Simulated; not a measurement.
An input for a plane-wave PAW code:

```yaml
crystal:
  lattice:
    - [3.5628680809, 0.0, 0.0]
    - [0.0, 4.7881947782, 0.0]
    - [0.0, 0.0, 8.452413262]
  atoms:
    - { symbol: Br, position: [0.0, 0.0, 0.6662011672] }
    - { symbol: Br, position: [0.5, 0.5, 0.3337988328] }
    - { symbol: Cr, position: [0.5, 0.0, 0.8788303271], spin: 3.07 }
    - { symbol: Cr, position: [0.0, 0.5, 0.1211696729], spin: 3.07 }
    - { symbol: S, position: [0.5, 0.5, 0.9293917439] }
    - { symbol: S, position: [0.0, 0.0, 0.0706082561] }
basis:
  ecutwfc: 500
  ecutrho_ratio: 4
kpoints:
  mp_grid: { grid: [8, 6, 4] }
hamiltonian:
  xc: r2scan
scf:
  occupations: { method: gaussian, width: 0.05 }
output:
  forces: true
  stress: true
  eigenvalues: true
  populations: true
magnetization:
  spin_polarized: true
relax:
  f_tol: 0.01
  max_steps: 40
  cell: { stress_tol: 0.1, fix: [volume] }
```

Launched as:
```sh
dft run input.yaml --threads 4 --pin off --max-ram 7168MiB --backend cpu --events-out ev --progress --plain --runs-dir out
```

The chain of runs began from a structure of the Materials Project database, expanded in volume; all values here are this work's own. Such entries can be computed or ordered models and not known phases.

Output, machine lines left out:

```
Pseudopotentials: kind: paw
Pseudopotential: Br, paw, valence charge 7, recommended cutoff 500 eV (meta_gga), Br.paw
Pseudopotential: Cr, paw, valence charge 14, recommended cutoff 500 eV (meta_gga), Cr.paw
Pseudopotential: S, paw, valence charge 6, recommended cutoff 500 eV (meta_gga), S.paw
Crystal: 6 atoms, lattice volume = 144.196 Å³
Basis set: ecut = 500 eV, 3651 PW (Γ), exchange–correlation on 108×144×256 points (64 copies of the dense FFT grid, shifted against one another)
Bands: 37, of which v1, the nominal top of the filled ones, is band 27 counted from 1 (26 counted from 0)
Symmetry: 8 space group operations
Space group: Pmmn (ITA 59), of the structure as read, at distance tolerance 5.2e-5 Å
Magnetic group: BNS 59.405 (UNI 503), of the structure as read, at distance tolerance 5.2e-5 Å
k-points: 60 of 192
Initial density: superposition of atomic densities (chi_scale 0.1, normalization cell, long waves kept (reshape's long-wave potential 0.93 eV rms))
Starting moments: Σ|m| = 6.14 μB on 2 of 6 sites
Initial wavefunctions: pseudopotential atomic-orbital guess
Functional: x = r2scan, c = r2scan; τ floored in thin density (d = 2e-4 eV/Å³)
```

SCF trace (energy estimate counted from the last row; the run made several SCF loops, for ionic steps, more bands or searches for a lower state, numbered loop.iteration):
| iteration | ΔE (eV) | density residual (eV) | M (μB) |
| --- | --- | --- | --- |
| 1.1 | -4.371 | 4.00e1 | 6.000 |
| 1.2 | -2.211 | 1.83e1 | 6.000 |
| 1.3 | -0.409 | 3.93e0 | 6.000 |
| 1.4 | -0.154 | 1.24e0 | 6.000 |
| 1.5 | -0.008 | 4.52e-1 | 6.000 |
| 1.6 | 0.069 | 1.33e-1 | 6.000 |
| 1.7 | 0.054 | 5.23e-2 | 6.000 |
| 1.8 | 0.037 | 4.04e-2 | 6.000 |
| 1.9 | 0.012 | 1.47e-2 | 6.000 |
| 1.10 | 0.011 | 1.05e-2 | 6.000 |
| 1.11 | 0.010 | 2.26e-3 | 6.000 |
| 1.12 | 0.010 | 8.84e-4 | 6.000 |
| 1.13 | 0.011 | 2.58e-4 | 6.000 |
| … | … | … | … |
| 5.6 | 0.000 | 1.11e-9 | 6.000 |
| 5.7 | 0.000 | 3.53e-10 | 6.000 |
| 5.8 | 0.000 | 9.77e-11 | 6.000 |
| 5.9 | 0.000 | 3.96e-11 | 6.000 |

```
SCF converged after 9 iterations
Magnetization: 6.0000 μB (30.0000 up, 24.0000 down)
Absolute magnetization: 6.8021 μB (∫|ρ↑−ρ↓|, with the PAW one-centre terms)
Per-site moments (μB) at R_I (Å): [(-0.00376, 1.03775), (-0.00376, 1.03775), (2.79202, 0.98715), (2.79202, 0.98715), (-0.11647, 0.98715), (-0.11647, 0.98715)]
Free energy (F): -14169.239623 eV
E sigma→0 (E₀):  -14169.239623 eV
Fermi energy:    5.254179 eV
--- Per-component energies (eV) ---
  E_band       = -752.264741
  E_kinetic    = 1163.232587
  E_local      = -7043.789575  (includes V_loc(G=0)·N_el)
  E_nonlocal   = 361.201939
  E_hartree    = 3033.406746
  E_xc         = -957.750758
  E_vxc        = -813.775255  (∫ρ·V_xc dr)
  E_paw        = -8169.809461  (= ΣΔE_a)
  E_vpaw       = -531.055631  (= ΣTr[D̂ρ^β])
  E_aug_tail   = 0.000449  (compensation charges beyond the density's cutoff)
  E_vtau       = 45.106830  (kinetic-family band-sum trace: ∫τ·v_τ [+ j·A + Jᵃ·Aᵃ] dr)
  E_ewald      = -2554.650974
  E_core_change = -1.080576  (= ΣΔE_core)
  E_smearing   =  0.000000  (= −TS)
--- Forces (eV/Å), atoms counted from 1 ---
  atom   1  Br     0.00000000     0.00000000    -0.00030399
  atom   2  Br     0.00000000     0.00000000     0.00030399
  atom   3  Cr     0.00000000     0.00000000     0.00102153
  atom   4  Cr     0.00000000     0.00000000    -0.00102153
  atom   5  S      0.00000000     0.00000000     0.00033882
  atom   6  S      0.00000000     0.00000000    -0.00033882
--- Stress (GPa, compression-positive) ---
       -0.176659       0.000000       0.000000
        0.000000      -0.223930       0.000000
        0.000000       0.000000      -0.187549
  P = ⅓ Tr σ = -0.1960 GPa (-1.960 kbar)
--- Band table (eV; the first three rows and the last of 120) ---
  k-point 0 ↑: bands = ["-70.8706", "-70.8693", "-41.0804", "-41.0702", "-41.0488", "-41.0411", "-41.0304", "-41.0256", "-10.3993", "-10.1138", "-9.0200", "-7.3529", "-0.5139", "-0.0551", "0.6312", "1.3447", "1.9928", "2.0311", "2.0970", "2.2929", "2.8668", "2.8877", "3.1685", "3.2723", "3.3329", "3.6007", "3.9669", "4.3542", "4.5664", "4.6456", "5.8438", "5.8516", "7.1838", "7.2979", "10.3479", "10.4730", "12.1365"]
  k-point 1 ↑: bands = ["-70.8706", "-70.8693", "-41.0804", "-41.0702", "-41.0488", "-41.0411", "-41.0304", "-41.0256", "-10.3660", "-10.1590", "-9.0066", "-7.3529", "-0.5131", "-0.1458", "0.7570", "1.3475", "1.9513", "1.9743", "2.1857", "2.3839", "2.8668", "2.9257", "3.0401", "3.3149", "3.3329", "3.5857", "3.8552", "4.3191", "4.5117", "4.7110", "5.7841", "5.9074", "7.2107", "7.2893", "10.4641", "10.8559", "12.1513"]
  k-point 2 ↑: bands = ["-70.8706", "-70.8693", "-41.0804", "-41.0702", "-41.0488", "-41.0411", "-41.0304", "-41.0256", "-10.3045", "-10.2320", "-8.9936", "-7.3529", "-0.5123", "-0.2162", "0.8605", "1.3504", "1.9099", "1.9567", "2.2363", "2.5783", "2.8201", "2.8668", "2.9640", "3.3329", "3.3427", "3.5704", "3.7503", "4.2829", "4.4818", "4.7518", "5.7621", "5.9265", "7.2573", "7.2608", "10.5886", "11.5830", "11.8450"]
  k-point 59 ↓: bands = ["-67.0419", "-67.0419", "-37.2241", "-37.2241", "-37.1751", "-37.1751", "-37.1606", "-37.1606", "-9.7731", "-9.7731", "-7.8929", "-7.8929", "-0.7198", "-0.7198", "0.9129", "0.9129", "1.6709", "1.6709", "2.1398", "2.1398", "2.3828", "2.3828", "3.2509", "3.2509", "7.4398", "7.4398", "7.9905", "7.9905", "8.1524", "8.1524", "8.9827", "8.9827", "9.1099", "9.1099", "12.3875", "12.3875", "13.0798"]
--- Relaxed structure (4 steps of the walk, 4 accepted, 1 SCFs on fresh bases) ---
  F+E_penalty+E_count = -14169.23962306 eV   max|allowed force component| = 1.022e-3 eV/Å   (the final SCF, on the basis selected at the relaxed cell)
  cell:  # Å, volume = 144.1957 Å³
    - [3.54106, 0.0, 0.0]
    - [0.0, 4.76052, 0.0]
    - [0.0, 0.0, 8.55390]
  atoms:
    - { symbol: Br, position: [0.0, 0.0, 0.67197] }
    - { symbol: Br, position: [0.5, 0.50000, 0.32803] }
    - { symbol: Cr, position: [0.5, 0.0, 0.88091] }
    - { symbol: Cr, position: [0.0, 0.50000, 0.11909] }
    - { symbol: S, position: [0.5, 0.50000, 0.93087] }
    - { symbol: S, position: [0.0, 0.0, 0.06913] }
--- Löwdin populations: 6 sites ---
  site symbol       q [e]    m [muB]
     0     Br      7.2536     0.0147
     1     Br      7.2536     0.0147
     2     Cr     13.1761     3.1060
     3     Cr     13.1761     3.1060
     4      S      6.4067    -0.1720
     5      S      6.4067    -0.1720
```

In short (r²SCAN): energy lowered by 1.7 meV/atom, pressure -0.2 GPa, gap on the mesh 1.01 eV, site spin moments Cr 2.79; S -0.12 μB.

Cost: 2.8 min on 4 threads of Arm Neoverse V2 (shared host), peak memory 1.1 GiB.

Total energies depend on the potentials used, so only differences within one code and one set of settings carry meaning.

Kohn–Sham gaps of semilocal functionals lie under measured ones, often by a third or more. Site moments are of spin, integrated over atomic spheres. The structure is built of weakly bound layers, and this functional has no dispersion term, so their spacing and all that hangs on it (volume, the soft elastic constants, low modes, dielectric constants) are poorly given.
